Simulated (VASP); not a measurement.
Crystal: CuCl.

```
CELL_PARAMETERS angstrom
3.91000 0.00000 0.00000
-1.95500 3.38616 0.00000
0.00000 0.00000 6.42000
ATOMIC_POSITIONS crystal
Cu 0.33333 0.66667 0.00000
Cu 0.66667 0.33333 0.50000
Cl 0.33333 0.66667 0.38500
Cl 0.66667 0.33333 0.88500
```

```yaml
Program: VASP 6.6.1
Task: relaxation of cell and atoms
Functional: PBEsol
Potentials_or_basis: VASP PAW PBE potentials, release 64 (Cu, Cl)
Cutoff: 600 eV
k_mesh: 9 × 9 × 4
Occupations: gaussian, width 0.03 eV
Spin: no spin polarisation
```

At the start: pressure -5.7 GPa; volume 21.25 Å³/atom.

Task: How do energy, volume and symmetry change on relaxing?

Result: Over 15 steps the energy falls by 56.9 meV/atom and the volume is 18.59 Å³/atom (-12.5 %); space group P6_3mc (No. 186, to 0.05 Å).

Step by step:
```csv
step,energy change (eV),largest force (eV/Å),pressure (GPa),volume (Å³)
1,0.0000,0.0280,-5.73,85.00
2,-0.2089,0.1304,-1.09,75.99
3,-0.2139,0.1496,-0.01,74.62
4,-0.2138,0.1524,0.15,74.42
5,-0.2201,0.0968,0.20,74.24
6,-0.2214,0.0460,0.27,74.10
7,-0.2214,0.0509,0.24,74.11
8,-0.2226,0.0417,0.00,74.44
9,-0.2231,0.0285,-0.47,75.02
10,-0.2237,0.0267,-0.48,75.01
11,-0.2252,0.0203,-0.47,74.95
12,-0.2269,0.0059,-0.42,74.83
13,-0.2271,0.0005,-0.38,74.79
14,-0.2277,0.0017,0.15,74.27
15,-0.2277,0.0015,-0.03,74.36
```

Final structure:
```
CELL_PARAMETERS angstrom
3.72296 0.00000 0.00000
-1.86148 3.22418 0.00000
0.00000 0.00000 6.19455
ATOMIC_POSITIONS crystal
Cu 0.33333 0.66667 0.00876
Cu 0.66667 0.33333 0.50876
Cl 0.33333 0.66667 0.37624
Cl 0.66667 0.33333 0.87624
```

Caveat: the PAW data sets were made with another functional, which shifts forces and pressure a little; the volume moved by -13 % from the deposited cell, more than functionals usually miss.

The PBEsol cell relaxation behind this (4 atoms in its input) took 2.5 min of wall time on 4 MPI ranks of Intel Xeon Platinum 8488C (Sapphire Rapids). Launch command: `mpirun -np 4 vasp_std > vasp.out`. The host was shared with other jobs.
